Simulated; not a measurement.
Crystal: FeO2.

```
Fe O
1.0
     1.49585    0.86363    4.92114
    -1.49585    0.86363    4.92114
     0.00000   -1.72726    4.92114
Fe O
1 2
Direct
  0.50000 0.50000 0.50000
  0.23208 0.23208 0.23208
  0.76792 0.76792 0.76792
```

The cell comes from a database or a generator and needn't be the stable form of this composition.

Base run:

| Property | Result |
| --- | --- |
| Program | unnamed code |
| Functional | PBEsol |
| Potentials or basis | built-in PAW |
| Cutoff | 420 eV |
| Density cutoff | 1680 eV |
| k mesh | 10 × 10 × 10 |
| Occupations | fermi-dirac, width 0.05 eV |
| Spin | collinear spin, ferromagnetic start |
| Starting moments | [3.0, 0.0, 0.0] μB |
| Hubbard terms | Fe d U = 8 eV |

Its results: band gap on the k mesh none (metal or under the smearing width); pressure 0.3 GPa; net moment 4.00 μB per cell; site moments Fe +3.80; O -0.10 μB; largest force 0.028 eV/Å.

Q: After a change of settings the same cell gave: band gap on the k mesh none (metal or under the smearing width); pressure -5.9 GPa; net moment 4.00 μB per cell; site moments Fe +3.54; O +0.04 μB; largest force 0.419 eV/Å. Which change was it?
A. hubbard terms from Fe d U = 8 eV to Fe d U = 4 eV
B. hubbard terms from Fe d U = 8 eV to none; hubbard projectors from ortho-atomic (the default) to none
C. hubbard terms from Fe d U = 8 eV to Fe d U = 6 eV
D. functional from PBEsol to LDA; hubbard terms from Fe d U = 8 eV to none; hubbard projectors from ortho-atomic (the default) to none

A: A.

Caveats: the magnetic or orbital state may not be the lowest; a cell with one magnetic atom can't hold antiferromagnetic order, which such compounds often take; the PAW data sets come from PBE, with cores solved anew for the run's functional, which leaves a small shift of forces and pressure; the density of states is complete only up to the lowest level of the last band computed.

Not every run made on this cell is shown here.

Timing: 7 timed runs behind this (inputs of 3 atoms) took 5.5 s to 2.6 min of wall time each (median 20 s), on 2 threads of Arm Neoverse V2 or Intel Xeon 6975P-C (Granite Rapids). Among them: LDA band structure, 5.5 s. Launch command: `dft run input.yaml --threads 2 --pin off --max-ram 5632MiB --backend cpu --events-out ev --progress --plain --runs-dir out`. The hosts were shared, and the program was a development build.
